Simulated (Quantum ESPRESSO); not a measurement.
# TiSe2 (P-3m1) in Quantum ESPRESSO: further runs

One crystal, TiSe2, is run at these levels: PBE; tasks: single point, equation of state.

The COD entry that gives the cell may itself be a prediction, so a difference from it is no test against experiment.

All numbers are computed with Quantum ESPRESSO 7.5; they aren't measurements. Logs are shortened: lines on timing, memory, paths and dates and some standing lists are left out, and cuts for length are marked.

**1. The crystal as given**

The structure is trigonal, space group P-3m1 (No. 164). Conventional cell: a = 3.536 Å, b = 3.536 Å, c = 6.004 Å, α = 90.00°, β = 90.00°, γ = 120.00°. Se (site symmetry 3m) has 3 Ti at 2.55 Å as nearest neighbours. Ti (site symmetry -3m) has 6 Se at 2.55 Å as nearest neighbours.

**2. Single point, PBE, 20.37 Å³/atom**

Input file pw.in:

```
&CONTROL
  calculation = 'scf'
  prefix = 'pwscf'
  outdir = './tmp'
  pseudo_dir = './pseudo'
  tprnfor = .true.
  tstress = .true.
  disk_io = 'nowf'
/
&SYSTEM
  ibrav = 0
  nat = 3
  ntyp = 2
  ecutwfc = 86
  nbnd = 31
  occupations = 'smearing'
  smearing = 'fd'
  degauss = 0.00367493
/
&ELECTRONS
  conv_thr = 6d-10
  electron_maxstep = 120
  mixing_beta = 0.5
/
ATOMIC_SPECIES
Se    78.9710 Se.upf
Ti    47.8670 Ti.upf
CELL_PARAMETERS angstrom
   3.4638164804    0.0000000000    0.0000000000
  -1.7319082402    2.9997530661    0.0000000000
   0.0000000000    0.0000000000    5.8814349967
ATOMIC_POSITIONS crystal
Se     0.6666666667    0.3333333333    0.7448000000
Se     0.3333333333    0.6666666667    0.2552000000
Ti     0.0000000000    0.0000000000    0.0000000000
K_POINTS automatic
9 9 5 0 0 0
```

Potentials or basis: unnamed-code NC SR PBE.

Command:

```console
> OMP_NUM_THREADS=1 pw.x -in pw.in > pw.out
```

pw.out:

```text
[... set-up lines left out ...]
     Self-consistent Calculation

     iteration #  1     ecut=    86.00 Ry     beta= 0.50
     Davidson diagonalization with overlap
     ethr =  1.00E-02,  avg # of iterations =  6.1

     Threshold (ethr) on eigenvalues was too large:
     Diagonalizing with lowered threshold

     Davidson diagonalization with overlap
     ethr =  2.20E-04,  avg # of iterations =  3.8

     total energy              =    -604.10260150 Ry
     estimated scf accuracy    <       0.10357667 Ry

     iteration #  2     ecut=    86.00 Ry     beta= 0.50
     Davidson diagonalization with overlap
     ethr =  2.35E-04,  avg # of iterations =  2.3

     total energy              =    -604.10898699 Ry
     estimated scf accuracy    <       0.05635302 Ry

     iteration #  3     ecut=    86.00 Ry     beta= 0.50
     Davidson diagonalization with overlap
     ethr =  1.28E-04,  avg # of iterations =  2.4

     total energy              =    -604.11689424 Ry
     estimated scf accuracy    <       0.11078222 Ry

     iteration #  4     ecut=    86.00 Ry     beta= 0.50
     Davidson diagonalization with overlap
     ethr =  1.28E-04,  avg # of iterations =  1.4

     total energy              =    -604.12768696 Ry
     estimated scf accuracy    <       0.00117892 Ry

     iteration #  5     ecut=    86.00 Ry     beta= 0.50
     Davidson diagonalization with overlap
     ethr =  2.68E-06,  avg # of iterations =  6.0

     total energy              =    -604.12779325 Ry
     estimated scf accuracy    <       0.00017476 Ry

     iteration #  6     ecut=    86.00 Ry     beta= 0.50
     Davidson diagonalization with overlap
     ethr =  3.97E-07,  avg # of iterations =  1.5

     total energy              =    -604.12782302 Ry
     estimated scf accuracy    <       0.00002615 Ry

     iteration #  7     ecut=    86.00 Ry     beta= 0.50
     Davidson diagonalization with overlap
     ethr =  5.94E-08,  avg # of iterations =  1.2

     total energy              =    -604.12782585 Ry
     estimated scf accuracy    <       0.00000020 Ry

     iteration #  8     ecut=    86.00 Ry     beta= 0.50
     Davidson diagonalization with overlap
     ethr =  4.43E-10,  avg # of iterations =  4.3

     total energy              =    -604.12782597 Ry
     estimated scf accuracy    <       0.00000002 Ry

     iteration #  9     ecut=    86.00 Ry     beta= 0.50
     Davidson diagonalization with overlap
     ethr =  4.67E-11,  avg # of iterations =  2.0

     End of self-consistent calculation

          k = 0.0000 0.0000 0.0000 (  5577 PWs)   bands (ev):

   -46.3906 -36.4087 -36.4087 -36.4084 -36.4084 -36.3946 -36.3946 -36.3938
   -36.3938 -36.3859 -36.3853 -22.6573 -22.6265 -22.6265  -3.2675  -1.6433
     5.3576   8.6010   8.6010  11.3176  11.5396  11.5396  11.6347  11.6347
    11.7260  14.6521  14.6521  16.8241  17.4168  20.6383  20.6383

          k = 0.0000 0.0000 0.1178 (  5589 PWs)   bands (ev):

   -46.3906 -36.4089 -36.4089 -36.4082 -36.4082 -36.3945 -36.3945 -36.3938
   -36.3938 -36.3859 -36.3854 -22.6573 -22.6265 -22.6265  -3.1628  -1.8285
     5.7689   8.6208   8.6208  10.1992  11.5212  11.5212  11.5593  11.5593
    12.2196  14.7839  14.7839  16.9549  18.0560  20.6541  20.6541

          k = 0.0000 0.0000 0.2356 (  5553 PWs)   bands (ev):

   -46.3906 -36.4091 -36.4091 -36.4081 -36.4081 -36.3944 -36.3944 -36.3939
   -36.3939 -36.3857 -36.3855 -22.6574 -22.6265 -22.6265  -2.9036  -2.2091
     6.7790   8.6543   8.6543   8.6966  11.4112  11.4112  11.5252  11.5252
    12.4270  14.9952  14.9952  17.2634  18.9219  20.6542  20.6542

          k = 0.0000 0.1283 0.0000 (  5579 PWs)   bands (ev):

   -46.3895 -36.4086 -36.4085 -36.4084 -36.4082 -36.3947 -36.3946 -36.3938
   -36.3937 -36.3858 -36.3852 -22.6541 -22.6404 -22.6295  -3.1206  -1.5966
     5.5468   8.2695   8.6433  10.2580  10.8091  11.2538  11.5985  12.1694
    12.2453  14.2949  14.5952  17.7540  18.1783  20.2602  21.2204

          k = 0.0000 0.1283 0.1178 (  5577 PWs)   bands (ev):

   -46.3895 -36.4088 -36.4085 -36.4082 -36.4081 -36.3946 -36.3946 -36.3939
   -36.3937 -36.3857 -36.3852 -22.6541 -22.6404 -22.6295  -3.0202  -1.7668
     5.9162   8.2689   8.6295  10.0253  10.4955  10.8445  11.6907  12.2771
    12.6029  14.3545  14.4794  17.7754  18.8018  20.0578  21.4401

          k = 0.0000 0.1283 0.2356 (  5567 PWs)   bands (ev):

   -46.3895 -36.4089 -36.4088 -36.4081 -36.4079 -36.3945 -36.3944 -36.3940
   -36.3939 -36.3856 -36.3854 -22.6542 -22.6404 -22.6295  -2.7665  -2.1291
     6.8543   7.9276   8.6687   9.4019  10.0664  10.7477  11.7086  12.2245
    12.8714  14.3684  14.6762  18.0435  19.6060  19.8561  20.7885

          k = 0.0000 0.2566 0.0000 (  5535 PWs)   bands (ev):

   -46.3866 -36.4086 -36.4081 -36.4081 -36.4075 -36.3948 -36.3946 -36.3939
   -36.3935 -36.3854 -36.3849 -22.6756 -22.6457 -22.6373  -2.7113  -1.4784
     6.0837   7.5958   8.5124   8.7206  10.1509  10.5661  11.4337  12.4908
    12.5338  14.4009  14.6488  18.3304  19.1109  20.1907  20.7480

          k = 0.0000 0.2566 0.1178 (  5558 PWs)   bands (ev):

   -46.3866 -36.4085 -36.4082 -36.4079 -36.4077 -36.3947 -36.3946 -36.3940
   -36.3936 -36.3853 -36.3849 -22.6756 -22.6457 -22.6373  -2.6323  -1.5961
     6.2464   7.7272   8.2389   8.6548  10.2750  10.6248  11.3503  12.6271
    12.8960  13.9627  14.3581  18.0554  18.7913  20.1698  21.1450

          k = 0.0000 0.2566 0.2356 (  5574 PWs)   bands (ev):

   -46.3866 -36.4084 -36.4084 -36.4081 -36.4075 -36.3946 -36.3944 -36.3941
   -36.3938 -36.3852 -36.3850 -22.6756 -22.6458 -22.6373  -2.4041  -1.8986
     6.7361   7.5136   8.4543   8.6738   9.8918  10.2264  11.4769  12.6643
    13.1973  13.6700  14.3448  18.0829  18.8153  19.8413  21.5490

          k = 0.0000 0.3849 0.0000 (  5555 PWs)   bands (ev):

   -46.3834 -36.4087 -36.4078 -36.4076 -36.4068 -36.3949 -36.3946 -36.3941
   -36.3933 -36.3849 -36.3845 -22.7152 -22.6461 -22.6363  -2.1459  -1.3583
     6.5713   6.8922   7.4168   8.7216   9.5010   9.7617  11.2688  12.5530
    12.8069  14.6663  14.8618  17.9510  18.4575  19.0157  21.0013

          k = 0.0000 0.3849 0.1178 (  5540 PWs)   bands (ev):

   -46.3834 -36.4086 -36.4079 -36.4074 -36.4071 -36.3947 -36.3946 -36.3943
   -36.3934 -36.3849 -36.3846 -22.7152 -22.6461 -22.6363  -2.1208  -1.3823
     6.2625   6.8572   7.6191   8.6026   9.9679  10.0977  11.0840  12.5932
    13.1036  14.0768  14.5563  17.4998  17.6215  20.3629  21.0501

          k = 0.0000 0.3849 0.2356 (  5545 PWs)   bands (ev):

   -46.3834 -36.4087 -36.4078 -36.4074 -36.4071 -36.3948 -36.3943 -36.3943
   -36.3937 -36.3848 -36.3846 -22.7152 -22.6461 -22.6363  -1.9714  -1.5613
     6.2229   6.6748   8.1438   8.5574   9.9487  10.0493  11.0704  12.6607
    13.0990  14.0500  14.3321  17.2842  17.5008  19.8573  20.6914

          k = 0.0000 0.5132 0.0000 (  5550 PWs)   bands (ev):

   -46.3813 -36.4088 -36.4075 -36.4073 -36.4064 -36.3948 -36.3946 -36.3944
   -36.3932 -36.3846 -36.3843 -22.7409 -22.6518 -22.6301  -1.6248  -1.3591
     5.6846   7.0977   7.7422   8.5576   8.6522   9.6311  11.1709  12.5483
    12.9709  14.5348  15.0140  17.5169  18.1569  18.7144  20.3680

          k = 0.0000 0.5132 0.1178 (  5553 PWs)   bands (ev):

   -46.3813 -36.4088 -36.4075 -36.4072 -36.4065 -36.3947 -36.3946 -36.3945
   -36.3933 -36.3846 -36.3843 -22.7408 -22.6518 -22.6301  -1.6844  -1.2813
     5.6041   6.6431   7.8784   8.5354   9.2964   9.8326  11.0671  12.5468
    13.0326  14.4830  14.7495  16.7995  17.6758  19.7601  20.3872

          k = 0.0000 0.5132 0.2356 (  5549 PWs)   bands (ev):

   -46.3813 -36.4089 -36.4074 -36.4069 -36.4068 -36.3949 -36.3944 -36.3942
   -36.3936 -36.3845 -36.3843 -22.7408 -22.6518 -22.6302  -1.6719  -1.2848
     5.5701   6.2813   8.1446   8.4335   9.8625  10.0389  10.8629  12.5578
    12.9912  14.4263  14.8648  16.4148  17.2487  18.7178  20.4081

          k = 0.1111 0.1925 0.0000 (  5539 PWs)   bands (ev):

   -46.3875 -36.4086 -36.4083 -36.4080 -36.4078 -36.3948 -36.3946 -36.3938
   -36.3936 -36.3855 -36.3850 -22.6636 -22.6485 -22.6360  -2.8421  -1.5136
     5.9108   7.8249   8.6262   9.1499   9.9509  10.8967  11.6223  12.4674
    12.4836  14.2211  14.5315  18.8914  19.0936  19.9247  21.1787
[... 164 lines left out ...]
   -46.3866 -36.4085 -36.4083 -36.4082 -36.4073 -36.3948 -36.3943 -36.3940
   -36.3938 -36.3852 -36.3850 -22.6756 -22.6458 -22.6373  -2.3697  -1.9414
     6.7936   7.5668   8.6070   8.7572   9.5215  10.0692  11.5209  12.5868
    12.8439  14.0119  14.6298  18.4664  18.9493  20.2852  20.6050

          k = 0.0000 0.3849-0.1178 (  5540 PWs)   bands (ev):

   -46.3834 -36.4088 -36.4077 -36.4077 -36.4068 -36.3950 -36.3945 -36.3940
   -36.3935 -36.3849 -36.3845 -22.7152 -22.6461 -22.6363  -2.0364  -1.4977
     6.4409   7.0740   7.7878   8.7447   9.0154   9.7207  11.3238  12.5797
    12.6627  14.8271  15.1013  17.3573  18.7246  19.1805  20.7511

          k = 0.0000 0.3849-0.2356 (  5545 PWs)   bands (ev):

   -46.3834 -36.4088 -36.4077 -36.4076 -36.4068 -36.3949 -36.3942 -36.3941
   -36.3937 -36.3848 -36.3846 -22.7152 -22.6461 -22.6363  -1.8343  -1.7173
     6.3031   6.8017   8.4168   8.6298   9.1125   9.9093  11.2398  12.6435
    12.7861  14.5023  14.6937  17.1911  18.3973  19.0606  20.3296

          k = 0.0000 0.5132-0.1178 (  5553 PWs)   bands (ev):

   -46.3813 -36.4089 -36.4074 -36.4073 -36.4064 -36.3949 -36.3945 -36.3943
   -36.3934 -36.3846 -36.3843 -22.7408 -22.6518 -22.6301  -1.5100  -1.4762
     5.6789   6.7757   8.2584   8.4599   8.5866   9.7393  11.1610  12.5584
    12.8989  14.8314  15.0076  16.7694  18.0697  19.1304  20.2331

          k = 0.0000 0.5132-0.2356 (  5549 PWs)   bands (ev):

   -46.3813 -36.4090 -36.4074 -36.4071 -36.4066 -36.3950 -36.3943 -36.3942
   -36.3936 -36.3845 -36.3843 -22.7408 -22.6518 -22.6302  -1.5956  -1.3738
     5.6243   6.3259   8.2529   8.4576   9.4121   9.9859  11.0004  12.5661
    12.9053  14.4746  15.3412  16.2441  17.7163  18.1498  20.2884

          k =-0.1111 0.3208-0.1178 (  5556 PWs)   bands (ev):

   -46.3844 -36.4087 -36.4078 -36.4078 -36.4071 -36.3949 -36.3945 -36.3939
   -36.3936 -36.3850 -36.3847 -22.6980 -22.6479 -22.6390  -2.2587  -1.5158
     6.5750   7.3671   7.7868   8.7075   9.2080   9.7241  11.7652  12.3655
    12.8077  14.2331  14.8559  18.4374  19.4705  19.9490  20.3581

          k =-0.1111 0.3208-0.2356 (  5555 PWs)   bands (ev):

   -46.3844 -36.4086 -36.4079 -36.4078 -36.4071 -36.3949 -36.3943 -36.3941
   -36.3938 -36.3849 -36.3847 -22.6980 -22.6479 -22.6390  -2.0445  -1.7689
     6.5588   7.2056   8.2895   8.7216   9.2880   9.5003  11.7774  12.3430
    12.9750  14.1375  14.3406  18.4202  19.2350  20.0347  20.2143

          k =-0.1111 0.4491-0.1178 (  5554 PWs)   bands (ev):

   -46.3818 -36.4087 -36.4076 -36.4072 -36.4066 -36.3950 -36.3945 -36.3942
   -36.3935 -36.3847 -36.3844 -22.7279 -22.6575 -22.6316  -1.7039  -1.4240
     6.1336   6.8766   8.0093   8.3786   8.8033   9.1111  11.7384  12.4708
    12.8197  14.3192  15.1294  17.3770  18.9995  19.4699  19.9914

          k =-0.1111 0.4491-0.2356 (  5543 PWs)   bands (ev):

   -46.3818 -36.4088 -36.4075 -36.4072 -36.4067 -36.3949 -36.3943 -36.3941
   -36.3937 -36.3846 -36.3844 -22.7279 -22.6575 -22.6316  -1.5824  -1.5428
     6.0425   6.4862   8.3052   8.5093   9.0653   9.3086  11.5941  12.4732
    12.8416  14.1653  15.0724  17.1323  18.5805  19.0395  20.2759

          k =-0.2222 0.5132-0.1178 (  5552 PWs)   bands (ev):

   -46.3803 -36.4083 -36.4075 -36.4071 -36.4065 -36.3948 -36.3945 -36.3943
   -36.3936 -36.3844 -36.3843 -22.7255 -22.6810 -22.6276  -1.4186  -1.3213
     6.1487   6.7209   7.5914   8.1728   8.5332   8.7953  12.1553  12.5088
    12.7988  13.9092  14.6937  17.5469  19.1293  20.2756  20.4418

          k =-0.2222 0.5132-0.2356 (  5536 PWs)   bands (ev):

   -46.3803 -36.4084 -36.4074 -36.4072 -36.4064 -36.3948 -36.3945 -36.3941
   -36.3938 -36.3844 -36.3843 -22.7255 -22.6810 -22.6276  -1.4128  -1.3200
     6.1085   6.4457   7.7330   8.0253   8.8532   9.0075  11.9672  12.4149
    12.7298  14.1310  15.1108  17.5408  18.7501  19.7097  20.4396

     the Fermi energy is    11.0418 ev

!    total energy              =    -604.12782598 Ry
     estimated scf accuracy    <          5.9E-10 Ry
     smearing contrib. (-TS)   =      -0.00042731 Ry
     internal energy E=F+TS    =    -604.12739867 Ry

     The total energy is F=E-TS. E is the sum of the following terms:
     one-electron contribution =    -312.69977771 Ry
     hartree contribution      =     168.40195421 Ry
     xc contribution           =    -114.49158147 Ry
     ewald contribution        =    -345.33799369 Ry

     convergence has been achieved in   9 iterations

     Forces acting on atoms (cartesian axes, Ry/au):

     atom    1 type  1   force =     0.00000000    0.00000000   -0.02876502
     atom    2 type  1   force =     0.00000000    0.00000000    0.02876502
     atom    3 type  2   force =     0.00000000    0.00000000    0.00000000

     Total force =     0.040680     Total SCF correction =     0.000019

     Computing stress (Cartesian axis) and pressure

          total   stress  (Ry/bohr**3)                   (kbar)     P=       73.87
   0.00047292   0.00000000   0.00000000           69.57        0.00        0.00
   0.00000000   0.00047292   0.00000000            0.00       69.57        0.00
   0.00000000   0.00000000   0.00056060            0.00        0.00       82.47

=------------------------------------------------------------------------------=
   JOB DONE.
=------------------------------------------------------------------------------=
```

Wall time 2.2 min (1 thread of Arm Neoverse V1, shared host); peak memory 0.2 GiB.

Results:

| Property | Result |
| --- | --- |
| Free energy | -8219.5778 eV |
| Pressure | 7.4 GPa |
| Largest force | 0.740 eV/Å |
| Band gap on the k mesh | none (metal or under the smearing width) |

Caveat: this functional lacks dispersion, which binds the layers, so the pressure and a relaxed spacing across them are unreliable.

**3. Single point, PBE, 20.80 Å³/atom**

Changes to pw.in since step 2:

```diff
@@ -28,5 +28,5 @@
 CELL_PARAMETERS angstrom
-   3.4638164804    0.0000000000    0.0000000000
-  -1.7319082402    2.9997530661    0.0000000000
-   0.0000000000    0.0000000000    5.8814349967
+   3.4882103579    0.0000000000    0.0000000000
+  -1.7441051790    3.0208787837    0.0000000000
+   0.0000000000    0.0000000000    5.9228549177
 ATOMIC_POSITIONS crystal
```

Potentials or basis: unnamed-code NC SR PBE.

Command:

```console
> OMP_NUM_THREADS=1 pw.x -in pw.in > pw.out
```

It took 2.3 min on 1 thread of Arm Neoverse V1, shared host; peak memory 0.21 GiB.

Results (log left out):

```
Free energy            : -8219.6288 eV
Pressure               : 5.2 GPa
Largest force          : 0.500 eV/Å
Band gap on the k mesh : none (metal or under the smearing width)
```

Caveat: this functional lacks dispersion, which binds the layers, so the pressure and a relaxed spacing across them are unreliable.

**4. Single point, PBE, 21.24 Å³/atom**

Changes to pw.in since step 3:

```diff
@@ -28,5 +28,5 @@
 CELL_PARAMETERS angstrom
-   3.4882103579    0.0000000000    0.0000000000
-  -1.7441051790    3.0208787837    0.0000000000
-   0.0000000000    0.0000000000    5.9228549177
+   3.5122677413    0.0000000000    0.0000000000
+  -1.7561338707    3.0417130889    0.0000000000
+   0.0000000000    0.0000000000    5.9637034838
 ATOMIC_POSITIONS crystal
```

Command:

```console
> OMP_NUM_THREADS=1 pw.x -in pw.in > pw.out
```

Wall time 2.5 min (1 thread of Arm Neoverse V1, shared host); peak memory 0.21 GiB.

Results (log left out):

| Quantity | Value |
| --- | --- |
| Free energy | -8219.6628 eV |
| Pressure | 3.2 GPa |
| Largest force | 0.277 eV/Å |
| Band gap on the k mesh | none (metal or under the smearing width) |

Caveat: this functional lacks dispersion, which binds the layers, so the pressure and a relaxed spacing across them are unreliable.

**5. Single point, PBE, 21.67 Å³/atom**

Changes to pw.in since step 4:

```diff
@@ -28,5 +28,5 @@
 CELL_PARAMETERS angstrom
-   3.5122677413    0.0000000000    0.0000000000
-  -1.7561338707    3.0417130889    0.0000000000
-   0.0000000000    0.0000000000    5.9637034838
+   3.5360000000    0.0000000000    0.0000000000
+  -1.7680000000    3.0622658278    0.0000000000
+   0.0000000000    0.0000000000    6.0040000000
 ATOMIC_POSITIONS crystal
```

Command:

```console
> OMP_NUM_THREADS=1 pw.x -in pw.in > pw.out
```

Run time: 2.5 min. Hardware: 1 thread of Arm Neoverse V1, shared host; peak memory 0.21 GiB.

It converged, with:

```
Free energy            : -8219.6814 eV
Pressure               : 1.4 GPa
Largest force          : 0.069 eV/Å
Band gap on the k mesh : none (metal or under the smearing width)
```

Caveat: this functional lacks dispersion, which binds the layers, so the pressure and a relaxed spacing across them are unreliable.

**6. Single point, PBE, 22.10 Å³/atom**

Changes to pw.in since step 5:

```diff
@@ -28,5 +28,5 @@
 CELL_PARAMETERS angstrom
-   3.5360000000    0.0000000000    0.0000000000
-  -1.7680000000    3.0622658278    0.0000000000
-   0.0000000000    0.0000000000    6.0040000000
+   3.5594179010    0.0000000000    0.0000000000
+  -1.7797089505    3.0825463250    0.0000000000
+   0.0000000000    0.0000000000    6.0437627482
 ATOMIC_POSITIONS crystal
```

Potentials or basis: unnamed-code NC SR PBE.

Command:

```console
> OMP_NUM_THREADS=1 pw.x -in pw.in > pw.out
```

It took 2.6 min on 1 thread of Arm Neoverse V1, shared host; peak memory 0.22 GiB.

Results (log left out):

- Free energy: -8219.6862 eV
- Pressure: -0.2 GPa
- Largest force: 0.125 eV/Å
- Band gap on the k mesh: none (metal or under the smearing width)

Caveat: this functional lacks dispersion, which binds the layers, so the pressure and a relaxed spacing across them are unreliable.

**7. Single point, PBE, 22.54 Å³/atom**

Changes to pw.in since step 6:

```diff
@@ -28,5 +28,5 @@
 CELL_PARAMETERS angstrom
-   3.5594179010    0.0000000000    0.0000000000
-  -1.7797089505    3.0825463250    0.0000000000
-   0.0000000000    0.0000000000    6.0437627482
+   3.5825316519    0.0000000000    0.0000000000
+  -1.7912658260    3.1025634204    0.0000000000
+   0.0000000000    0.0000000000    6.0830090605
 ATOMIC_POSITIONS crystal
```

Command:

```console
> OMP_NUM_THREADS=1 pw.x -in pw.in > pw.out
```

It took 2.6 min on 1 thread of Arm Neoverse V1, shared host; peak memory 0.22 GiB.

It converged, with:

| Item | Value |
| --- | --- |
| Free energy | -8219.6785 eV |
| Pressure | -1.7 GPa |
| Largest force | 0.305 eV/Å |
| Band gap on the k mesh | none (metal or under the smearing width) |

Caveat: this functional lacks dispersion, which binds the layers, so the pressure and a relaxed spacing across them are unreliable.

**8. Single point, PBE, 22.97 Å³/atom**

Changes to pw.in since step 7:

```diff
@@ -28,5 +28,5 @@
 CELL_PARAMETERS angstrom
-   3.5825316519    0.0000000000    0.0000000000
-  -1.7912658260    3.1025634204    0.0000000000
-   0.0000000000    0.0000000000    6.0830090605
+   3.6053509401    0.0000000000    0.0000000000
+  -1.8026754700    3.1223255037    0.0000000000
+   0.0000000000    0.0000000000    6.1217553858
 ATOMIC_POSITIONS crystal
```

Command:

```console
> OMP_NUM_THREADS=1 pw.x -in pw.in > pw.out
```

Run time: 3.1 min. Hardware: 1 thread of Arm Neoverse V1, shared host; peak memory 0.23 GiB.

Results (log left out):

| Item | Value |
| --- | --- |
| Free energy | -8219.6594 eV |
| Pressure | -3.0 GPa |
| Largest force | 0.472 eV/Å |
| Band gap on the k mesh | none (metal or under the smearing width) |

Caveat: this functional lacks dispersion, which binds the layers, so the pressure and a relaxed spacing across them are unreliable.

**9. Equation of state, PBE**

Potentials or basis: unnamed-code NC SR PBE.

No new run: the results of the series are fitted here.

What came out:

```yaml
Equilibrium_volume: 22.05 Å³/atom
Bulk_modulus_at_fixed_shape_and_positions: 79 GPa
Pressure_derivative_of_the_bulk_modulus: 4.1
```

Energy against volume, from the lowest point:
```
volume (Å³/atom)  energy (meV/atom)
          20.371              36.13
          20.804              19.14
          21.237               7.81
          21.671               1.60
          22.104               0.00
          22.538               2.57
          22.971               8.92
```

Caveat: the cell was scaled at fixed shape and fractional positions, which overstates the stiffness of a crystal with free parameters, most of all of layers and chains; this functional lacks dispersion, which binds the layers, so the pressure and a relaxed spacing across them are unreliable.
